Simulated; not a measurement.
## ZrO2 with vanadium replacing Zr: field gradients at two levels of theory

Cell: a supercell of ZrO2 (baddeleyite type, P2_1/c) built from an entry of the Crystallography Open Database (COD; perhaps a calculated or model structure), with the ions relaxed around the defect (PBE).

```
V Zr O
1.0
    -5.99646    5.20230    5.25516
     4.30094   -5.20230    5.25516
     5.99646    5.20230   -5.25516
V Zr O
1 15 32
Direct
  0.11960 0.21914 0.14053
  0.62760 0.73860 0.15289
  0.62588 0.24281 0.65940
  0.12836 0.74574 0.66147
  0.41307 0.50471 0.62405
  0.91841 0.01094 0.62802
  0.91616 0.49838 0.13345
  0.41476 0.00100 0.13287
  0.87088 0.75115 0.84210
  0.37563 0.25755 0.84063
  0.37737 0.75405 0.34474
  0.87025 0.25641 0.33662
  0.59266 0.50699 0.37428
  0.08745 0.99138 0.36363
  0.08402 0.49080 0.86342
  0.58186 0.99119 0.86552
  0.62239 0.46386 0.60569
  0.11978 0.96355 0.60149
  0.12465 0.43724 0.12163
  0.61303 0.96186 0.10627
  0.13989 0.28684 0.37898
  0.64571 0.79367 0.39961
  0.63735 0.28717 0.90147
  0.13818 0.79040 0.90527
  0.41797 0.56681 0.42627
  0.89378 0.04360 0.40021
  0.88856 0.53460 0.90122
  0.38242 0.03723 0.89987
  0.86391 0.72927 0.60732
  0.35706 0.21442 0.59155
  0.35471 0.70897 0.09566
  0.85014 0.20921 0.09399
  0.31430 0.21571 0.19101
  0.84040 0.70721 0.19233
  0.83849 0.20526 0.69760
  0.33523 0.70516 0.69421
  0.48471 0.53949 0.87619
  0.99231 0.05807 0.89919
  0.97900 0.54245 0.38065
  0.48171 0.04282 0.37845
  0.66467 0.79384 0.81027
  0.16157 0.29031 0.80592
  0.15863 0.78130 0.29275
  0.65245 0.28876 0.30351
  0.51156 0.45722 0.12061
  0.00993 0.96563 0.11703
  0.01225 0.45800 0.62066
  0.50933 0.95924 0.61952
```

Atom numbers follow the list; atoms alike are taken as one site, whose name carries the number of the first.

First run. Computed with an electronic-structure code: DFT, PBE, plane waves and PAW, scalar-relativistic, 420 eV cutoff, Γ-centred 3×3×3 k-points, Fermi–Dirac smearing 0.01 eV, cell charge +1.

```tsv
site	atom	V_zz (10²¹ V/m²)	η
V	1	5.11	0.28
Zr10	10	4.36	0.39
Zr15	15	10.28	0.04
O19	19	3.71	0.66
O21	21	3.83	0.33
O23	23	1.06	0.94
O25	25	-2.42	0.28
O33	33	3.08	0.77
O35	35	0.91	0.53
O38	38	4.07	0.41
O39	39	-0.80	0.93
O43	43	1.07	0.67
O46	46	4.28	0.21
O48	48	1.06	0.46
```

Second run. The same atoms and settings, except that the functional is r2SCAN and the cutoff is 500 eV.

Q: Given the first result, estimate the second.

A: 

| site | atom | V_zz | η | change of V_zz |
| --- | --- | --- | --- | --- |
| V | 1 | 5.06 | 0.27 | -0.05 |
| Zr10 | 10 | 4.35 | 0.40 | -0.01 |
| Zr15 | 15 | 10.52 | 0.04 | +0.24 |
| O19 | 19 | 4.07 | 0.62 | +0.36 |
| O21 | 21 | 4.22 | 0.33 | +0.39 |
| O23 | 23 | -1.08 | 1.00 | – |
| O25 | 25 | -2.57 | 0.28 | -0.15 |
| O33 | 33 | 3.49 | 0.72 | +0.41 |
| O35 | 35 | 0.87 | 0.65 | -0.04 |
| O38 | 38 | 4.50 | 0.31 | +0.43 |
| O39 | 39 | 0.76 | 0.97 | – |
| O43 | 43 | 1.09 | 0.51 | +0.02 |
| O46 | 46 | 4.60 | 0.18 | +0.32 |
| O48 | 48 | 1.03 | 0.60 | -0.03 |

The largest change of V_zz along a kept axis is on O38, from 4.07 to 4.50. In per cent, |V_zz| changes by -1 on V, 0 to +2 on Zr, -4 to +13 on O (all sites that start above 0.5, bar those whose gradient vanishes or changes sign or whose main axis turns by over 40°). Where |V_zz| stays above 0.1 and the axes keep their order, η moves most on O43, from 0.67 to 0.51. On O23, O39 the largest principal value lies along another axis in the second run, so the two V_zz can't be compared directly. The table leaves out 34 of the 48 sites, with |V_zz| up to 10.13; their tensors move by 0.13 at most along any direction. The statements above cover all sites.

The defect repeats with the cell of 48 atoms, so it feels its images: sites between two images don't show the values beside a lone defect, and zeros or small values of η there can come from the images' arrangement. O and Zr carry a gradient in the pure host already, so the values there aren't the defect's effect alone. A uniform background compensates the cell's charge. Without spin–orbit coupling (the program notes it for Zr) the gradients can shift by some per cent, and by up to a factor of two, as the program warns.

Run times: of two timed runs behind this (inputs of 48 atoms), the shorter needed 4.3 min of wall time and the longer 12 min, on 4 threads of Arm Neoverse V1. Launch command: `dft run input.yaml --threads 4 --pin off --max-ram 8192MiB --backend cpu --events-out ev --progress --plain --runs-dir out`. The machines were shared, so the times are rough. The program was a development build.
